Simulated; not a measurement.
## KMnF3: the effect of functional

Crystal: KMnF3.

```xyz
5
Lattice="4.1893 0.0000 0.0000 0.0000 4.1893 0.0000 0.0000 0.0000 4.1893" Properties=species:S:1:pos:R:3 pbc="T T T"
Mn    0.0000    0.0000    0.0000
K     2.0947    2.0947    2.0947
F     0.0000    0.0000    2.0947
F     0.0000    2.0947    0.0000
F     2.0947    0.0000    0.0000
```

Alike in all runs:

* Program: an electronic-structure code
* Task: band structure
* Potentials or basis: all-electron LAPW, scalar-relativistic
* Basis error allowed: 0.002 eV/atom
* k mesh: 6 × 6 × 6
* Occupations: fermi-dirac, width 0.05 eV
* Spin: collinear spin, ferromagnetic start
* Starting moments: [4.0, 0.0, 0.0, 0.0, 0.0] μB

```csv
functional,cutoff,gap on the mesh (eV),pressure (GPa)
PBEsol,348 eV (chosen from the basis error),?,?
LDA,348 eV (chosen from the basis error),0.88,-4.6
r2SCAN,349 eV (chosen from the basis error),2.03,-0.3
```

Q: What does the run with functional PBEsol give?

A: gap on the mesh 1.06 eV; pressure -0.4 GPa.

Caveats: a cell with one magnetic atom can't hold antiferromagnetic order, which such compounds often take.

Wall-clock times with 5 atoms in the input: LDA band structure, 24 s; PBEsol band structure, 25 s; r2SCAN band structure, 34 s. They ran on 4 threads of Arm Neoverse V1. The times give a sense of scale, and aren't a controlled comparison. The hosts were shared, so the times are rough. The program was a development build.
